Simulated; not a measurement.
Runs of the program on SbPd. Symmetry: P6_3/mmc, No. 194, hexagonal system. Conventional cell: a = 4.075 Å, b = 4.075 Å, c = 5.591 Å, α = 90.00°, β = 90.00°, γ = 120.00°. Sb (site symmetry -6m2) has 6 Pd at 2.74 Å as nearest neighbours. Pd (site symmetry -3m) is surrounded by 6 Sb at 2.74 Å and 2 Pd at 2.80 Å.

```tsv
task	level	U	cell	cutoff (eV)	points for each segment of the path	hubbard projectors	double counting	gap on the mesh (eV)	pressure (GPa)	relaxed volume (Å³/atom)
relaxation of cell and atoms	PBEsol	-	relaxed	420	-	-	-	none	0.0	(a)
band structure	PBEsol+U	Pd d U = 5 eV	as given	420	14	ortho-atomic (the default)	fll (the default)	none	(b)	-
band structure	PBEsol+U	Pd d U = 4 eV	as given	420	14	ortho-atomic (the default)	fll (the default)	none	0.9	-
band structure	PBEsol	-	as given	420	14	-	-	none	0.5	-
relaxation of cell and atoms	r2SCAN	-	relaxed	500	-	-	-	none	0.0	(c)
band structure	PBEsol+U	Pd d U = 3 eV	as given	420	14	ortho-atomic (the default)	fll (the default)	none	0.7	-
relaxation of cell and atoms	LDA	-	relaxed	420	-	-	-	none	0.0	19.70
band structure	PBEsol+U	Pd d U = 2 eV	as given	420	14	ortho-atomic (the default)	fll (the default)	none	0.6	-
```

Alike in all rows: potentials or basis built-in PAW; no spin polarisation; k mesh 8 × 8 × 5; smearing fermi-dirac 0.05 eV.

**Question.** Estimate the missing entries.

**Answer.** (a) 20.19; (b) 1.1; (c) 20.64.

Caveats: the PAW data sets come from PBE, with cores solved anew for the run's functional, which leaves a small shift of forces and pressure; U without spin polarisation on a metal has little footing (some runs); the U is typed as a test and isn't derived for this compound (some runs); the plane-wave basis is chosen anew once the cell has moved, so the energies of steps on either side of that aren't comparable (some runs).

A k mesh can miss the band edges, and the runs leave out spin-orbit coupling on Pd, Sb.

A gap of «none» marks a metal or a gap under the smearing width.

Not every run made on this cell is shown here.

Wall time of the runs with 4 atoms in the input: PBEsol+U band structure (4 runs), 47 to 54 s each; PBEsol cell relaxation, 51 s; PBEsol band structure, 59 s; LDA cell relaxation, 61 s; r2SCAN cell relaxation, 69 s. They ran on one thread of Intel Xeon at 2.3 GHz. Launch command: `dft run input.yaml --threads 1 --pin off --max-ram 3584MiB --backend cpu --events-out ev --progress --plain --runs-dir out`. Each time covers all that its run computed. The hosts were shared, and the program was a development build.
